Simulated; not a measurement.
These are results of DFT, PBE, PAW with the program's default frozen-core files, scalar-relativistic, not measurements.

Fixed geometries (conventional cell, sites, source; prototypes and MP cells may be hypothetical) and settings:

Th2N3: P-3m1, a = 3.89 Å, b = 3.89 Å, c = 6.18 Å, α = 90.00°, β = 90.00°, γ = 120.00°; Th 2d (0.333 0.667 0.242), N 1a (0.000 0.000 0.000), N 2d (0.333 0.667 0.650); COD 4328598, measured; 6×6×4 k mesh, smearing 0.02 eV, no spin
ThTe: Pm-3m, a = 3.83 Å, b = 3.83 Å, c = 3.83 Å, α = 90.00°, β = 90.00°, γ = 90.00°; Th 1a (0.000 0.000 0.000), Te 1b (0.500 0.500 0.500); COD 9008792, reported; 11×11×11 k mesh, smearing 0.05 eV, no spin
ThCo: Cmcm, a = 3.74 Å, b = 10.88 Å, c = 4.16 Å, α = 90.00°, β = 90.00°, γ = 90.00°; Th 4c (0.500 0.636 0.250), Co 4c (0.500 0.916 0.250); COD 2310287, reported; 9×9×8 k mesh, smearing 0.05 eV, cell moment 0.0 μB from parallel starts
ThCu2P2: P-3m1, a = 4.03 Å, b = 4.03 Å, c = 6.47 Å, α = 90.00°, β = 90.00°, γ = 120.00°; Th 1a (0.000 0.000 0.000), Cu 2d (0.333 0.667 0.637), P 2d (0.333 0.667 0.265); COD 8103563, reported; 10×10×6 k mesh, smearing 0.05 eV, no spin

Semilocal functionals give too small gaps and can close them; gaps under 0.4 eV may also close off the mesh.

No spin–orbit coupling, which matters for the heavy atoms here.

The table gives the Bader charge on Th.

```tsv
compound	charge	gap
Th2N3 (P-3m1)	?	none
ThTe (Pm-3m)	+1.11 e	none
ThCo (Cmcm)	+1.11 e	none
ThCu2P2 (P-3m1)	?	0.20 eV
```

Q: What belongs in the row "Th2N3 (P-3m1)", column "charge"?

A: +2.33 e.

Q: Fill in "charge" for the row "ThCu2P2 (P-3m1)".

A: +1.86 e.

Timing: 4 timed runs behind this (inputs of 2 to 5 atoms) needed 17 s to 2.1 min of wall time each, on 1 to 2 threads (processor not recorded). The program was a development build.
